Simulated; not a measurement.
# Sb12CO: reference runs

Aim: a first look at Sb12CO with PBE, on the cell as given.

Everything below comes from runs of the program. Logs are shortened: lines on timing, memory, paths and dates and some standing lists are left out, and cuts for length are marked.

### 1 The cell of the first run

The cell holds a slab with vacuum, 14 atoms: a = 6.320 Å, b = 6.320 Å, c = 24.320 Å, α = 90.00°, β = 90.00°, γ = 90.00°.

### 2 Single point, PBE

input.yaml reads:

```yaml
crystal:
  lattice:
    - [6.32, 0.0, 0.0]
    - [0.0, 6.32, 0.0]
    - [0.0, 0.0, 24.32]
  atoms:
    - { symbol: Sb, position: [0.0, 0.0, 0.3289473684] }
    - { symbol: Sb, position: [0.0, 0.5, 0.3289473684] }
    - { symbol: Sb, position: [0.5, 0.0, 0.3289473684] }
    - { symbol: Sb, position: [0.5, 0.5, 0.3289473684] }
    - { symbol: Sb, position: [0.0, 0.0, 0.4588815789] }
    - { symbol: Sb, position: [0.0, 0.5, 0.4588815789] }
    - { symbol: Sb, position: [0.5, 0.0, 0.4588815789] }
    - { symbol: Sb, position: [0.5, 0.5, 0.4588815789] }
    - { symbol: Sb, position: [0.0, 0.0, 0.5888157895] }
    - { symbol: Sb, position: [0.0, 0.5, 0.5888157895] }
    - { symbol: Sb, position: [0.5, 0.0, 0.5888157895] }
    - { symbol: Sb, position: [0.5, 0.5, 0.5888157895] }
    - { symbol: C, position: [0.25, 1.0, 0.6817434211] }
    - { symbol: O, position: [0.1588511743, 0.8425057369, 0.6817434211] }
hamiltonian:
  xc: pbe
  pseudopotentials: { kind: paw }
kpoints:
  mp_grid: { grid: [4, 4, 1] }
scf:
  occupations: { method: fermi_dirac, width: 0.05 }
output:
  forces: true
  eigenvalues: true
efield:
  axis: 3
  dipole_correction: true
  ramp_width: 0.04
```

Potentials or basis: built-in PAW.

On the command line:

```console
> dft run input.yaml --threads 4 --pin off --max-ram 11264MiB --backend cpu --events-out ev --progress --plain --runs-dir out
```

What it wrote:

```text
Warning: RAYON_NUM_THREADS=4 ignored (pool sized by the plan → 4); use --threads N
Engine: dft, aarch64-unknown-linux-gnu
Pseudopotentials: kind: paw
Pseudopotential: Sb, paw, valence charge 15, recommended cutoff 420 eV (normal), Sb.paw
Pseudopotential: C, paw, valence charge 4, recommended cutoff 420 eV (normal), C.paw
Pseudopotential: O, paw, valence charge 6, recommended cutoff 420 eV (normal), O.paw
Functional definition: PBE
  parameter kappa = 0.804
  parameter beta = 0.06672455060314922
  exchange = pbe_x(kappa = kappa, mu = beta*pi^2/3)
  correlation = pbe_c(beta = beta)
Crystal: 14 atoms, lattice volume = 971.399 Å³
Basis set: ecut = 420 eV, 19021 PW (Γ), exchange–correlation on 90×90×360 points (8 copies of the dense FFT grid, shifted against one another)
Bands: 114, of which v1, the nominal top of the filled ones, is band 95 counted from 1 (94 counted from 0)
Symmetry: 1 space group operations
Space group: P1 (ITA 1), of the structure as read, at distance tolerance 9.9e-5 Å
k-points: 10 of 16 (time reversal used)
Non-local potential: Sb, projectors of the file, l = 0: 2, l = 1: 2, l = 2: 2, l = 3: 2
Non-local potential: C, projectors of the file, l = 0: 2, l = 1: 2, l = 2: 1
Non-local potential: O, projectors of the file, l = 0: 2, l = 1: 2, l = 2: 1
PAW form: soft (Blöchl's): semilocal exchange-correlation on the pseudo side does not see the compensation charge
PAW one-centre angular grid: Sb, 590 points (default); XC on 64 Gauss nodes
PAW one-centre angular grid: C, 110 points (default); XC on 64 Gauss nodes
PAW one-centre angular grid: O, 110 points (default); XC on 64 Gauss nodes
Initial density: superposition of atomic densities (neutral atoms: chi_scale 0, normalization atom), corrected by the library's trained network
Initial wavefunctions: pseudopotential atomic-orbital guess
Functional: x = pbe(κ = 0.804, μ = 0.2195149727645171), c = pbe(β = 0.06672455060314922)
SCF iter   1: F=—  HF=-78627.219183 eV  |F-HF|=—  |Δ(HF+E_count)|=         —  Δρ=3.09e-3  dr2=8.33e-1  ethr=1.77e-3  p=-0.105 e·Å  D=-1.95e-2 V/Å  ΔV_dip=0.48 eV  dr2_dipole=2.75e-1  V_vac-E_F(+/−)=5.03/4.56 eV  ⟨swp⟩=9.8  Hψ=5179  notcnv=0  defer=27
efield: sawtooth ramp at fractional position 0.9853 (placed from the atoms, in the widest stretch of the axis that holds none; the zero of the levels goes with the place), width 0.0400; the density the first Hamiltonian is built on has a dipole p = -0.105 e·Å; the dipole correction subtracts the counter field D = -1.95e-2 V/Å, which shifts the + side's vacuum level by +0.48 eV against the − side's; the planar-averaged density in the ramp window peaks in size at 2.2e-5 e/Å³
preconditioner: auto → LDOS  [metal: Δε(μ)=0.023 eV  Ē_g=7.466 eV  σ=0.050 eV  W_gap=0.11  n_scr=140 (ndim 8)  ℏωp=9.8 eV  f_vac=0.550  D(μ)=12.02/eV (n_scr^D=58)  β→1.0]
[... 18 lines left out ...]
Work function:   Φ+ = 4.4444 eV   Φ− = 4.4481 eV
Levels:          The Fermi level and band energies are counted from a zero that moves with the ramp; work functions are not
--- Per-component energies (eV) ---
  E_band       = -3674.735976
  E_kinetic    = 2721.089216
  E_local      = -139334.629933  (includes V_loc(G=0)·N_el)
  E_nonlocal   = 4418.429251
  E_hartree    = 67888.203610
  E_xc         = -1770.112405
  E_vxc        = -1290.513891  (∫ρ·V_xc dr)
  E_paw        = -55155.504871  (= ΣΔE_a)
  E_vpaw       = -5965.556401  (= ΣTr[D̂ρ^β])
  E_aug_tail   = 0.002441  (compensation charges beyond the density's cutoff)
  E_efield     = 0.000000  (sawtooth field / dipole correction)
  E_vefield    = 0.024313  (∫n·V_field dr)
  E_ewald      = 42605.486463
  E_smearing   = -0.095177  (= −TS)
  E_closure    = -0.000000  (closes the sum)
  Σ components = -78627.131405   (vs F -78627.131405, Δ=0.00e0)
--- Forces (eV/Å), atoms counted from 1 ---
  atom   1  Sb    -0.11746396     0.07270328     0.39119548
  atom   2  Sb     0.08435849    -0.05787592     0.36898264
  atom   3  Sb     0.10356875    -0.03886250     0.37721120
  atom   4  Sb    -0.08406518     0.03521566     0.37243373
  atom   5  Sb    -0.01653041     0.00745561     0.06048353
  atom   6  Sb    -0.01667118     0.01070817     0.00712882
  atom   7  Sb     0.00882803     0.02748726    -0.03349347
  atom   8  Sb     0.01567799    -0.02841519     0.05310649
  atom   9  Sb    -0.69428381     0.38678058    -1.85947685
  atom  10  Sb     0.02884375    -0.08101961    -0.50189774
  atom  11  Sb     0.32109237     0.12163297    -0.71507943
  atom  12  Sb    -0.02293004    -0.03881207    -0.50586272
  atom  13  C      0.46354618     0.50616761     0.47365551
  atom  14  O     -0.07397225    -0.92315936     1.51162088
  max |Σ_I F_I| component: 8.05e-6 eV/Å
--- Band table (eV; the first three rows and the last of 10) ---
  k-point 0: bands = ["-28.0978", "-28.0858", "-28.0623", "-28.0538", "-28.0528", "-28.0464", "-28.0356", "-28.0220", "-28.0152", "-28.0121", "-28.0086", "-28.0027", "-27.9946", "-27.9941", "-27.9875", "-27.9741", "-27.9724", "-27.9701", "-27.9643", "-27.9637", "-27.9621", "-27.9602", "-27.9563", "-27.9535", "-27.9469", "-27.9396", "-27.9200", "-27.9148", "-27.9121", "-27.9119", "-27.9058", "-27.8937", "-27.8931", "-27.8926", "-27.8903", "-27.8880", "-27.8839", "-27.8829", "-27.8815", "-27.8725", "-27.8704", "-27.8675", "-27.8601", "-27.8588", "-27.8575", "-27.8510", "-27.8447", "-27.8396", "-27.8322", "-27.8208", "-27.8199", "-27.8094", "-27.8091", "-27.8068", "-27.8047", "-27.8002", "-27.7987", "-27.7857", "-27.7751", "-27.7619", "-23.6079", "-10.6319", "-9.9229", "-9.0955", "-8.8797", "-8.4254", "-8.3350", "-7.7845", "-7.5616", "-6.9666", "-6.7612", "-6.3090", "-6.2151", "-5.9636", "-5.1343", "-4.3010", "-4.0767", "-3.8378", "-3.7933", "-3.1870", "-3.1425", "-2.8602", "-2.4847", "-2.4024", "-1.9632", "-1.9439", "-1.3245", "-1.3052", "-1.1757", "-1.1612", "-0.7468", "-0.6981", "-0.5187", "0.6497", "1.0440", "1.1846", "1.9912", "2.7069", "2.9988", "3.4395", "3.7659", "4.0015", "4.2475", "4.3170", "4.4247", "4.4730", "4.5170", "4.6522", "4.9454", "5.1492", "5.1661", "5.2871", "5.5460", "5.7715"]
  k-point 1: bands = ["-28.0851", "-28.0829", "-28.0605", "-28.0528", "-28.0446", "-28.0355", "-28.0294", "-28.0181", "-28.0150", "-28.0072", "-28.0024", "-27.9987", "-27.9977", "-27.9919", "-27.9857", "-27.9740", "-27.9721", "-27.9688", "-27.9671", "-27.9645", "-27.9626", "-27.9584", "-27.9568", "-27.9564", "-27.9504", "-27.9398", "-27.9172", "-27.9118", "-27.9098", "-27.9084", "-27.9068", "-27.8956", "-27.8925", "-27.8886", "-27.8879", "-27.8879", "-27.8842", "-27.8816", "-27.8769", "-27.8724", "-27.8696", "-27.8650", "-27.8630", "-27.8614", "-27.8596", "-27.8561", "-27.8447", "-27.8417", "-27.8394", "-27.8292", "-27.8244", "-27.8117", "-27.8104", "-27.8096", "-27.8092", "-27.8083", "-27.8044", "-27.7931", "-27.7799", "-27.7728", "-23.6078", "-10.4220", "-9.7223", "-9.0274", "-8.8840", "-8.7773", "-8.2276", "-8.1304", "-7.4988", "-7.3395", "-6.7778", "-6.5733", "-6.3005", "-6.1994", "-5.6772", "-4.8387", "-4.1265", "-3.6115", "-2.9820", "-2.8156", "-2.7112", "-2.3474", "-2.2256", "-2.1284", "-1.6892", "-1.4991", "-1.4176", "-1.0493", "-0.9804", "-0.8668", "-0.4673", "-0.2307", "0.3293", "0.4885", "0.7480", "1.2855", "2.1530", "2.3460", "2.5165", "2.8386", "3.2321", "3.2697", "3.7377", "3.9072", "4.3719", "4.4188", "4.5643", "4.6221", "4.7014", "5.1037", "5.1409", "5.1847", "5.3291", "5.3676"]
  k-point 2: bands = ["-28.0817", "-28.0689", "-28.0604", "-28.0521", "-28.0389", "-28.0183", "-28.0149", "-28.0138", "-28.0083", "-28.0026", "-28.0011", "-27.9979", "-27.9922", "-27.9883", "-27.9853", "-27.9791", "-27.9783", "-27.9739", "-27.9729", "-27.9711", "-27.9664", "-27.9640", "-27.9563", "-27.9538", "-27.9380", "-27.9375", "-27.9279", "-27.9257", "-27.9098", "-27.8987", "-27.8924", "-27.8885", "-27.8879", "-27.8852", "-27.8831", "-27.8805", "-27.8798", "-27.8732", "-27.8714", "-27.8711", "-27.8694", "-27.8694", "-27.8667", "-27.8633", "-27.8615", "-27.8611", "-27.8576", "-27.8465", "-27.8446", "-27.8343", "-27.8334", "-27.8209", "-27.8209", "-27.8142", "-27.8140", "-27.8116", "-27.8092", "-27.8045", "-27.7834", "-27.7773", "-23.6078", "-9.8546", "-9.7860", "-9.2286", "-9.0705", "-8.7434", "-8.3213", "-8.1468", "-7.5943", "-7.5245", "-7.0454", "-6.7147", "-6.3242", "-6.2873", "-5.8274", "-5.6141", "-4.0831", "-3.0885", "-3.0553", "-2.4384", "-2.4109", "-2.3719", "-2.0694", "-1.7472", "-1.6291", "-0.5233", "-0.5013", "-0.4564", "-0.4319", "-0.1224", "0.1804", "0.2134", "0.2346", "0.9253", "0.9435", "1.4256", "1.4537", "1.7987", "1.9751", "2.2036", "2.2465", "2.6018", "2.7360", "2.9324", "2.9992", "3.3050", "3.6217", "4.7867", "5.0092", "5.0441", "5.2238", "5.2343", "5.2937", "5.7377"]
  k-point 9: bands = ["-28.0761", "-28.0459", "-28.0386", "-28.0136", "-28.0039", "-28.0032", "-28.0009", "-28.0007", "-27.9996", "-27.9985", "-27.9979", "-27.9973", "-27.9936", "-27.9927", "-27.9909", "-27.9909", "-27.9833", "-27.9811", "-27.9785", "-27.9782", "-27.9765", "-27.9728", "-27.9718", "-27.9625", "-27.9588", "-27.8969", "-27.8959", "-27.8928", "-27.8919", "-27.8914", "-27.8904", "-27.8875", "-27.8867", "-27.8865", "-27.8850", "-27.8838", "-27.8806", "-27.8777", "-27.8750", "-27.8739", "-27.8710", "-27.8709", "-27.8684", "-27.8652", "-27.8636", "-27.8618", "-27.8604", "-27.8575", "-27.8507", "-27.8496", "-27.8461", "-27.8454", "-27.8421", "-27.8413", "-27.8145", "-27.8143", "-27.8139", "-27.8114", "-27.8040", "-27.8023", "-23.6077", "-9.1433", "-9.0600", "-8.9619", "-8.9550", "-8.7841", "-8.5028", "-8.2314", "-8.1735", "-8.0788", "-7.5747", "-7.4090", "-7.3369", "-7.2969", "-6.2469", "-6.0184", "-3.8972", "-1.6298", "-1.6081", "-1.5843", "-1.3531", "0.0803", "0.1031", "0.1123", "0.1230", "0.3614", "0.3796", "0.3856", "0.4774", "0.6337", "0.6765", "0.7378", "0.7498", "0.7625", "0.7814", "0.7940", "1.0094", "1.1801", "1.2266", "1.2654", "1.2869", "1.3659", "1.4132", "1.4346", "1.4497", "2.0098", "2.0473", "2.0841", "2.1284", "3.0628", "3.2442", "3.4169", "3.5833", "3.8654"]
```

It took 26 s on 4 threads of Arm Neoverse V2, shared host; peak memory 2.5 GiB.

Results:

| Quantity | Value |
| --- | --- |
| Free energy | -78627.1314 eV |
| Largest force | 2.022 eV/Å |
| Band gap on the k mesh | none (metal or under the smearing width) |
| Work function of the upper face | 4.44 eV |
| Work function of the lower face | 4.45 eV |
| Dipole across the slab | 0.001 e·Å |

Forces in eV/Å, atoms in the order of the input:
```
Sb  -0.117  0.073  0.391
Sb   0.084 -0.058  0.369
Sb   0.104 -0.039  0.377
Sb  -0.084  0.035  0.372
Sb  -0.017  0.007  0.060
Sb  -0.017  0.011  0.007
Sb   0.009  0.027 -0.033
Sb   0.016 -0.028  0.053
Sb  -0.694  0.387 -1.859
Sb   0.029 -0.081 -0.502
Sb   0.321  0.122 -0.715
Sb  -0.023 -0.039 -0.506
C    0.464  0.506  0.474
O   -0.074 -0.923  1.512
```

The run has no spin-orbit coupling, so splittings on Sb are missing.
